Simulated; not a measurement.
Si31Pd: course of a relaxation

The calculation used DFT PBE, scalar-relativistic, plane waves, PAW. Settings: 420 eV cutoff, 2×2×2 k-mesh, shifted by half a step, Gaussian smearing of 0.01 eV, no spin polarisation.

What was changed: Pd on a Si site (Wyckoff letter a), charge +0, atoms relaxed at the host's cell.

In a supercell of 32 atoms the defect feels its periodic images, and the cell reads as a metal on the mesh, so a level in the gap can't be told from a carrier in the bands.

Spin polarisation was left out.

Command:

```bash
dft run input.yaml --threads 4 --pin off --max-ram 8192MiB --backend cpu --events-out ev --progress --plain --runs-dir out
```

Input:

```yaml
crystal:
  lattice:
    - [5.4700937624, -5.4700937624, 5.4700937624]
    - [-5.4700937624, 5.4700937624, 5.4700937624]
    - [-5.4700937624, -5.4700937624, -5.4700937624]
  atoms:
    - { symbol: Pd, position: [0.2640264059, 0.0013513493, 0.0006538061] }
    - { symbol: Si, position: [0.5, 0.0, 0.75] }
    - { symbol: Si, position: [0.75, 0.0, 0.5] }
    - { symbol: Si, position: [0.0, 0.25, 0.0] }
    - { symbol: Si, position: [0.25, 0.25, 0.75] }
    - { symbol: Si, position: [0.0, 0.0, 0.25] }
    - { symbol: Si, position: [0.75, 0.5, 0.0] }
    - { symbol: Si, position: [0.5, 0.25, 0.5] }
    - { symbol: Si, position: [0.75, 0.25, 0.25] }
    - { symbol: Si, position: [0.0, 0.5, 0.75] }
    - { symbol: Si, position: [0.5, 0.75, 0.0] }
    - { symbol: Si, position: [0.25, 0.5, 0.5] }
    - { symbol: Si, position: [0.75, 0.75, 0.75] }
    - { symbol: Si, position: [0.5, 0.5, 0.25] }
    - { symbol: Si, position: [0.0, 0.75, 0.5] }
    - { symbol: Si, position: [0.25, 0.75, 0.25] }
    - { symbol: Si, position: [0.2550668165, -0.0012644006, 0.2511431617] }
    - { symbol: Si, position: [0.4874525139, 0.0009104833, 0.0051969464] }
    - { symbol: Si, position: [0.75, 0.0, 0.75] }
    - { symbol: Si, position: [0.0, 0.25, 0.25] }
    - { symbol: Si, position: [0.2462335881, 0.2455460967, 0.0006312539] }
    - { symbol: Si, position: [0.0, 0.0, 0.5] }
    - { symbol: Si, position: [0.75, 0.5, 0.25] }
    - { symbol: Si, position: [0.5, 0.25, 0.75] }
    - { symbol: Si, position: [0.75, 0.25, 0.5] }
    - { symbol: Si, position: [0.0, 0.5, 0.0] }
    - { symbol: Si, position: [0.5, 0.75, 0.25] }
    - { symbol: Si, position: [0.25, 0.5, 0.75] }
    - { symbol: Si, position: [0.75, 0.75, 0.0] }
    - { symbol: Si, position: [0.5, 0.5, 0.5] }
    - { symbol: Si, position: [0.0058698075, 0.7368410168, 0.7375285695] }
    - { symbol: Si, position: [0.25, 0.75, 0.5] }
  host:
    lattice:
      - [0.0, 2.7350468812, 2.7350468812]
      - [2.7350468812, 0.0, 2.7350468812]
      - [2.7350468812, 2.7350468812, 0.0]
    atoms:
      - { symbol: Si, position: [0.75, 0.75, 0.75] }
      - { symbol: Si, position: [0.5, 0.5, 0.5] }
basis:
  ecutwfc: 420
  xc_grid: 2
kpoints:
  mp_grid: { grid: [2, 2, 2], shift: [0.5, 0.5, 0.5] }
hamiltonian:
  xc: pbe
scf:
  occupations: { method: gaussian, width: 0.01 }
output:
  forces: true
  stress: false
  eigenvalues: true
  charged_corrections:
    defect_position: [0.25, 0.0, 0.0]
    epsilon: [[12.9823, 0.0, 0.0], [0.0, 12.9823, 0.0], [0.0, 0.0, 12.9823]]
  write_density: true
  write_potential: true
  elf: true
  volumetric_format: npy
relax:
  adjacent_minimum: "off"
  f_tol: 0.025
  max_steps: 45
```

F is the free energy.

Steps:

| step | F − F(1) (eV) | largest force component (eV/Å) |
| --- | --- | --- |
| 1 | 0.0000 | 2.338 |
| 2 | -0.5211 | 0.732 |
| 3 | -0.5922 | 0.102 |
| 4 | -0.5859 | 0.147 |
| 5 | -0.5987 | 0.015 |

Relaxed structure:

```cif
data_structure
_symmetry_space_group_name_H-M 'P 1'
_symmetry_Int_Tables_number 1
_cell_length_a 9.4745
_cell_length_b 9.4745
_cell_length_c 9.4745
_cell_angle_alpha 109.471
_cell_angle_beta 109.471
_cell_angle_gamma 109.471
_cell_volume 654.70
loop_
_atom_site_label
_atom_site_type_symbol
_atom_site_fract_x
_atom_site_fract_y
_atom_site_fract_z
_atom_site_occupancy
Pd1 Pd 0.24919 0.99919 0.99880 1
Si1 Si 0.50052 0.99822 0.74835 1
Si2 Si 0.75029 0.99943 0.49994 1
Si3 Si 0.99984 0.25131 0.00146 1
Si4 Si 0.25012 0.24723 0.75266 1
Si5 Si 0.00015 0.00096 0.25139 1
Si6 Si 0.75022 0.49951 0.99976 1
Si7 Si 0.50094 0.25151 0.50211 1
Si8 Si 0.74508 0.24654 0.24705 1
Si9 Si 0.99996 0.49694 0.74812 1
Si10 Si 0.50063 0.74761 0.99859 1
Si11 Si 0.25018 0.49938 0.49973 1
Si12 Si 0.75543 0.75162 0.75194 1
Si13 Si 0.50098 0.50199 0.25206 1
Si14 Si 0.00000 0.74769 0.49744 1
Si15 Si 0.25037 0.75241 0.24767 1
Si16 Si 0.25090 0.00515 0.25263 1
Si17 Si 0.49755 0.99401 0.99489 1
Si18 Si 0.75260 0.00011 0.75069 1
Si19 Si 0.99842 0.24946 0.24992 1
Si20 Si 0.25062 0.25326 0.00577 1
Si21 Si 0.00028 0.99880 0.50138 1
Si22 Si 0.74792 0.49769 0.24801 1
Si23 Si 0.50012 0.24888 0.75153 1
Si24 Si 0.74813 0.24773 0.49830 1
Si25 Si 0.00027 0.50127 0.99934 1
Si26 Si 0.50038 0.75121 0.24942 1
Si27 Si 0.25035 0.49780 0.74978 1
Si28 Si 0.75268 0.75019 0.00038 1
Si29 Si 0.50193 0.50132 0.50172 1
Si30 Si 0.00215 0.74545 0.74605 1
Si31 Si 0.25046 0.74954 0.49824 1
```

The run converged. The run took 26 s on 4 threads of Intel(R) Xeon(R) 6975P-C (Granite Rapids), with other jobs on the host, peak memory 1.6 GiB.